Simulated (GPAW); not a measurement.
Wanted: an ASE script for a GPAW 26.7.0 run.

```yaml
Task: single point
Functional: PBE
Potentials_or_basis: GPAW PAW data sets (gpaw-data 1.2.1)
Cutoff: 600 eV
Basis: pw
k_mesh: 8 × 8 × 8
Occupations: gaussian, width 0.018 eV
Spin: no spin polarisation
Maxiter: 150
```

Crystal: InTe.

```xyz
2
Lattice="0.0000 3.0800 3.0800 3.0800 0.0000 3.0800 3.0800 3.0800 0.0000" Properties=species:S:1:pos:R:3 pbc="T T T"
Te    3.0800    3.0800    3.0800
In    0.0000    0.0000    0.0000
```

The input as run:

run.py

```python
from ase import Atoms
from ase.dft.bandgap import bandgap
from ase.io import write
from ase.units import GPa
from gpaw import GPAW, PW

atoms = Atoms(['Te', 'In'],
              cell=[[0.0, 3.08, 3.08],
                    [3.08, 0.0, 3.08],
                    [3.08, 3.08, 0.0]],
              scaled_positions=[[0.5, 0.5, 0.5],
                                [0.0, 0.0, 0.0]],
              pbc=True)

calc = GPAW(mode=PW(600),
            xc='PBE',
            kpts={'size': (8, 8, 8), 'gamma': True},
            occupations={'name': 'methfessel-paxton', 'order': 0, 'width': 0.018000000000000002},
            nbands=18,
            convergence={'density': 1e-05, 'energy': 1e-05},
            maxiter=150,
            txt='gpaw.txt')
atoms.calc = calc
energy = atoms.get_potential_energy()
forces = atoms.get_forces()
stress = atoms.get_stress()
calc.write('gs.gpw')
write('result.traj', atoms)
print(f'Energy: {energy:.6f} eV')
print('Forces (eV/A):')
print(forces.round(4))
print('Stress (GPa):', (stress / GPa).round(3))
print('Fermi level:', round(calc.get_fermi_level(), 4), 'eV')
print(f'Gap: {bandgap(calc)[0]:.4f} eV, direct: {bandgap(calc, direct=True)[0]:.4f} eV')
```

Potentials or basis: GPAW PAW data sets (gpaw-data 1.2.1), pw.

Run with:

```bash
$ OMP_NUM_THREADS=1 python run.py
```

Results of the run:

| Quantity | Value |
| --- | --- |
| Pressure | 2.6 GPa |
| Band gap on the k mesh | none (metal or under the smearing width) |

Wall time 15 s on 1 thread of Arm Neoverse V1, with other jobs on the host, peak memory 0.17 GiB.
